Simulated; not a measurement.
Theory: DFT PBE+D3(BJ), scalar-relativistic, plane waves, PAW. All cells share a 420 eV cutoff and Γ-centred k meshes spaced at most about 0.3 Å⁻¹ (2π included). No spin polarisation.

These are static total energies at zero pressure.

Problem. Order these relaxed structures of Al₂O₃ by energy, lowest first, with the energy over the lowest of them.
A.

Space group R-3c:H (No. 167). a = 4.780 Å, b = 4.780 Å, c = 13.038 Å, α = 90.00°, β = 90.00°, γ = 120.00°
```
atom  site  symmetry       x       y       z
  Al   12c        3. 0.6667  0.3333  0.4812
   O   18e        .2  0.6936  0.0000  0.2500
```

B.

Space group C2/m (No. 12). a = 11.834 Å, b = 2.923 Å, c = 5.644 Å, α = 90.00°, β = 104.03°, γ = 90.00°
```tsv
atom	site	symmetry	x	y	z
Al	4i	m	0.0907	0.0000	0.7961
Al	4i	m	0.3419	0.0000	0.6831
O	4i	m	0.1619	0.0000	0.1090
O	4i	m	0.4951	0.0000	0.2565
O	4i	m	0.3269	0.5000	0.4340
```

Solution. A (0 meV/atom), B (30 meV/atom). Forms: A corundum type, R-3c; B C2/m. Counting O atoms around Al (those within 1.25 times the shortest such distance or 1.15 times the sum of covalent radii; a slash parts the counts of unlike sites): A has Al 6; B has Al 4/6. Origin: A, reached from a Materials Project cell; B, reached from a cell as deposited in COD.

Cells relaxed within their symmetry can be saddle points. Some structure types and database cells were kept out of the candidates from the start, so a known form may be missing.
